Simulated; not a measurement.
**LiZr2As3O12 — field gradients at the nuclei**

The cell is a computed structure from the Materials Project (it need not be an observed phase), atoms as given.

```cif
data_structure
_symmetry_space_group_name_H-M 'P 1'
_symmetry_Int_Tables_number 1
_cell_length_a 9.2613
_cell_length_b 9.2613
_cell_length_c 9.2613
_cell_angle_alpha 60.523
_cell_angle_beta 60.523
_cell_angle_gamma 60.523
_cell_volume 568.33
loop_
_atom_site_label
_atom_site_type_symbol
_atom_site_fract_x
_atom_site_fract_y
_atom_site_fract_z
_atom_site_occupancy
Li1 Li 0.00000 0.00000 0.00000 1
Li2 Li 0.50000 0.50000 0.50000 1
Zr3 Zr 0.85960 0.85960 0.85960 1
Zr4 Zr 0.35960 0.35960 0.35960 1
Zr5 Zr 0.14040 0.14040 0.14040 1
Zr6 Zr 0.64040 0.64040 0.64040 1
As7 As 0.04326 0.45674 0.75000 1
As8 As 0.45674 0.75000 0.04326 1
As9 As 0.75000 0.04326 0.45674 1
As10 As 0.54326 0.25000 0.95674 1
As11 As 0.25000 0.95674 0.54326 1
As12 As 0.95674 0.54326 0.25000 1
O13 O 0.99719 0.62276 0.81489 1
O14 O 0.62276 0.81489 0.99719 1
O15 O 0.81489 0.99719 0.62276 1
O16 O 0.49719 0.31489 0.12276 1
O17 O 0.31489 0.12276 0.49719 1
O18 O 0.12276 0.49719 0.31489 1
O19 O 0.00281 0.37724 0.18511 1
O20 O 0.37724 0.18511 0.00281 1
O21 O 0.18511 0.00281 0.37724 1
O22 O 0.50281 0.68511 0.87724 1
O23 O 0.68511 0.87724 0.50281 1
O24 O 0.87724 0.50281 0.68511 1
O25 O 0.94574 0.74036 0.08214 1
O26 O 0.74036 0.08214 0.94574 1
O27 O 0.08214 0.94574 0.74036 1
O28 O 0.44574 0.58215 0.24036 1
O29 O 0.58215 0.24036 0.44574 1
O30 O 0.24036 0.44574 0.58215 1
O31 O 0.05426 0.25964 0.91785 1
O32 O 0.25964 0.91785 0.05426 1
O33 O 0.91785 0.05426 0.25964 1
O34 O 0.55426 0.41785 0.75964 1
O35 O 0.41785 0.75964 0.55426 1
O36 O 0.75964 0.55426 0.41785 1
```

Atom numbers follow the list; atoms alike are taken as one site, whose name carries the number of the first.

Computed with an electronic-structure code: DFT, r2SCAN, plane waves and PAW, scalar-relativistic, 500 eV cutoff, Γ-centred 3×3×3 k-points, Fermi–Dirac smearing 0.02 eV.

Conventions: |V_zz| ≥ |V_yy| ≥ |V_xx|, η = (V_xx − V_yy)/V_zz, C_Q = eQV_zz/h. ν_Q = 3|C_Q|/[2I(2I − 1)].

⁷Li: I = 3/2, Q = -40.10 mb; Zr-91: I = 5/2, Q = -176.0 mb; ⁷⁵As: I = 3/2, Q = 311.0 mb; O-17: I = 5/2, Q = -25.58 mb. Nuclear quadrupole moments: year-2017 set (Pyykkö).

```tsv
site	atoms (order as listed)	first shell	C_Q (MHz)	η	ν_Q (MHz)
Li	1, 2	6 O at 2.37 Å	-0.013	0.00	0.007
Zr	3, 4, 5, 6	6 O at 2.06–2.15 Å	4.02	0.00	0.603
As	7, 8, 9, 10, 11, 12	4 O at 1.71 Å	17.5	0.23	8.77
O13	13, 14, 15, 16, 17, 18, …	1 As at 1.71 Å, 1 Zr at 2.06 Å, angle 157°	-8.40	0.03	1.26
O25	25, 26, 27, 28, 29, 30, …	1 As at 1.71 Å, 1 Zr at 2.15 Å, 1 Li at 2.37 Å	-8.77	0.22	1.32
```

An axis of threefold or higher order runs through Li and Zr, so V_zz lies along it and η is zero. At O13 V_zz points along the shorter of its two bonds, to As (within 3°). At O25 V_zz points along its shortest bond, to As (within 1°).

At this cell the r2SCAN pressure is -7 GPa, so with r2SCAN the cell would shrink if it were relaxed. The entry's cell may itself be off. The largest force is 0.9 eV/Å, so the atoms aren't at the calculated equilibrium and relaxing them would move these values. Without spin–orbit coupling (the program notes it for Zr) the gradients can shift by some per cent, and by up to a factor of two, as the program warns.

Timing: the run behind this (36 atoms in its input) needed 2.7 min (wall time) on one thread of Arm Neoverse V2. Launch command: `dft run input.yaml --threads 1 --pin off --max-ram 2560MiB --backend cpu --events-out ev --progress --plain --runs-dir out`. The host was shared, so the time is rough. The program was a development build.
